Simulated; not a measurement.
Pr:

```xyz
2
Lattice="3.6690 0.0000 0.0000 -1.8345 3.1774 0.0000 0.0000 0.0000 5.9200" Properties=species:S:1:pos:R:3 pbc="T T T"
Pr    1.8345    1.0591    4.4400
Pr    0.0000    2.1183    1.4800
```

This isn't the form of Pr at room conditions, which is double hcp.

A run of the program on this cell left the log below. Logs are shortened: lines on timing, memory, paths and dates and some standing lists are left out, and cuts for length are marked.

```text
Warning: RAYON_NUM_THREADS=2 ignored (pool sized by the plan → 2); use --threads N
The last accepted step is kept in <dir> (removed where the run ends without a failure and the disk answers)
LAPW: plane waves up to 6.312 Å⁻¹, error target 1.0e-3 eV per atom; small_component_spin mean_spin; Pr in spheres of 1.765 Å, 29 of its electrons in bands, Dirac shells [] (how accurate: hamiltonian.pseudopotentials.lapw.basis_error, Limitations)
band count auto-derived: 46 (N_el = 58.0; filled up to band 29; 38 by the electrons, moments and atoms)
Engine: dft, x86_64-unknown-linux-gnu
Pseudopotentials: kind: all_electron
Pseudopotential: Pr, LAPW, valence charge 29, lapw/all_electron/scalar/gaussian/Pr, Koelling and Harmon's equation, gaussian nucleus
Functional definition: SPW92
  exchange = slater_x
  correlation = pw_c
Crystal: 2 atoms, lattice volume = 69.016 Å³
Basis set: ecut = 151.81074633631206 eV, 299 PW (Γ), exchange–correlation at level 2
Bands: 46, of which v1, the nominal top of the filled ones, is band 29 counted from 1 (28 counted from 0)
Symmetry: 24 space group operations
Space group: P63/mmc (ITA 194), of the structure as read, at distance tolerance 4.1e-5 Å
[... 381 lines left out ...]
  E_closure    = 0.000000  (closes the sum)
  E_atoms      = -502328.578402  (free atoms, spherical and without spin; not in F)
  Σ components = -502341.051725   (vs F -502341.051725, Δ=0.00e0)
  Basis errors (estimates in eV, not in F): energy 3.1e-4 per atom: plane waves 2.8e-4 (1.6e-4 summed), levels above the bands 1.5e-50, relativity 7.7e-9, radial functions 2.8e-5, core shells 4.0e-10; eigenvalues (radial functions only) 6.0e-7; not estimated: angular momenta, meshes, grids; target (lapw.basis_error) 1.0e-3; muffin-tin radii Pr 1.399 Å
--- Forces (eV/Å), atoms counted from 1 ---
  atom   1  Pr     0.00000000    -0.00000000     0.00000000
  atom   2  Pr     0.00000000     0.00000000    -0.00000000
  max |Σ_I F_I| component: 1.85e-17 eV/Å
--- Stress (GPa, compression-positive) ---
       -0.030869       0.000000      -0.000000
        0.000000      -0.030869      -0.000000
       -0.000000      -0.000000       0.013597
  P = ⅓ Tr σ = -0.0160 GPa (-0.160 kbar)
--- Band table (eV; the first three rows and the last of 42) ---
  k-point 0 ↑: bands = ["-261.0665", "-261.0665", "-188.0710", "-188.0710", "-187.9060", "-187.9060", "-187.9060", "-187.9060", "-83.4456", "-83.4456", "-83.4454", "-83.4454", "-83.4448", "-83.4445", "-83.3250", "-83.3250", "-83.3250", "-83.3250", "-10.5927", "-10.0557", "6.1216", "9.5878", "11.4417", "11.4417", "11.6782", "11.6782", "23.7976", "25.0784", "25.2737", "25.6910", "25.9003", "26.4471", "26.4496", "26.4496", "26.5963", "26.6007", "26.6007", "26.9095", "26.9095", "27.1289", "27.1289", "27.6182", "27.6236", "28.9437", "28.9437", "29.5030", "29.5030", "32.4442"]
  k-point 1 ↑: bands = ["-261.0665", "-261.0665", "-188.0710", "-188.0710", "-187.9060", "-187.9060", "-187.9060", "-187.9060", "-83.4456", "-83.4456", "-83.4455", "-83.4455", "-83.4447", "-83.4445", "-83.3250", "-83.3250", "-83.3250", "-83.3250", "-10.5190", "-10.1398", "6.5442", "8.9580", "11.4757", "11.4757", "11.6429", "11.6429", "24.9415", "25.1574", "25.2960", "25.6671", "25.8200", "26.4550", "26.4550", "26.4595", "26.5546", "26.5546", "26.5622", "26.9752", "26.9752", "27.1560", "27.1560", "27.6190", "27.6228", "28.9115", "28.9115", "29.3357", "29.3357", "30.8488"]
  k-point 2 ↑: bands = ["-261.0665", "-261.0665", "-188.0710", "-188.0710", "-187.9060", "-187.9060", "-187.9060", "-187.9060", "-83.4455", "-83.4455", "-83.4455", "-83.4455", "-83.4446", "-83.4446", "-83.3250", "-83.3250", "-83.3250", "-83.3250", "-10.3346", "-10.3346", "7.6549", "7.6549", "11.5586", "11.5586", "11.5586", "11.5586", "25.2918", "25.2918", "25.6741", "25.6741", "26.4876", "26.4876", "26.4876", "26.4876", "26.4937", "26.4937", "27.1072", "27.1072", "27.1072", "27.1072", "27.6210", "27.6210", "27.7265", "27.7265", "29.0302", "29.0302", "29.0302", "29.0302"]
  k-point 20 ↓: bands = ["-260.8398", "-260.8398", "-187.8416", "-187.8416", "-187.6795", "-187.6795", "-187.6795", "-187.6795", "-83.2310", "-83.2310", "-83.2070", "-83.2070", "-83.2070", "-83.2070", "-83.1002", "-83.1002", "-83.1002", "-83.1002", "-8.4900", "-8.4900", "6.7346", "6.7346", "6.9400", "6.9400", "9.6394", "9.6394", "24.4651", "24.4651", "24.9336", "24.9336", "26.3212", "26.3212", "26.6295", "26.6295", "26.7835", "26.7835", "27.0935", "27.0935", "27.4623", "27.4623", "27.8399", "27.8399", "28.3145", "28.3145", "31.1010", "31.1010", "31.7213", "31.7213"]
--- Relaxed structure (12 steps of the walk, 11 accepted, 1 SCFs on fresh bases) ---
  F+E_penalty+E_count = -502341.05172517 eV   max|allowed force component| = 1.573e-16 eV/Å   (the final SCF, on the basis selected at the relaxed cell)
  cell:  # Å, volume = 39.1767 Å³
    - [2.82607088534216, 0.0, 0.0]
    - [-1.41303544267108, 2.44744917960189, 0.0]
    - [0.0, 0.0, 5.664097484558778]
  atoms:
    - { symbol: Pr, position: [0.6666666666666666, 0.3333333333333333, 0.7499999999999999] }
    - { symbol: Pr, position: [0.3333333333333333, 0.6666666666666666, 0.25] }
```

**Question.** Write the input and the command behind it.

**Answer.** Relaxation of cell and atoms with LDA, collinear spin, ferromagnetic start. The files as run (others can give the same):

input.yaml
```yaml
crystal:
  lattice:
    - [3.669, 0.0, 0.0]
    - [-1.8345, 3.1774472065, 0.0]
    - [0.0, 0.0, 5.92]
  atoms:
    - { symbol: Pr, position: [0.6666666667, 0.3333333333, 0.75], spin: 2.0 }
    - { symbol: Pr, position: [0.3333333333, 0.6666666667, 0.25], spin: 2.0 }
kpoints:
  mp_grid: { grid: [6, 6, 4] }
scf:
  occupations: { method: fermi_dirac, width: 0.05 }
hamiltonian:
  xc: lda
  pseudopotentials: { kind: all_electron, lapw: { basis_error: 0.001 } }
magnetization:
  spin_polarized: true
output:
  forces: true
  stress: true
relax:
  f_tol: 0.005
  max_steps: 60
  cell: {}
```

Potentials or basis: all-electron LAPW, scalar-relativistic.
Command:
```bash
$ dft run input.yaml --threads 2 --pin off --max-ram 6144MiB --backend cpu --events-out ev --progress --plain --runs-dir out
```

Caveat: the k mesh is thin for a metal, which can move the energy by tens of meV per atom; an open f shell can end in a state above the lowest; the electronic state changed during the relaxation; the volume moved by over 15 %; the magnetic or orbital state may not be the lowest; spin-orbit coupling is left out, which moves the levels of the heavy elements; the starting moments weren't kept.

Time and hardware: the LDA cell relaxation behind this (2 atoms in its input) took 3.6 min of wall time on 2 threads of AMD EPYC 7R43 (Zen 3), with a peak memory of 0.48 GiB. The host was shared, and the program was a development build.
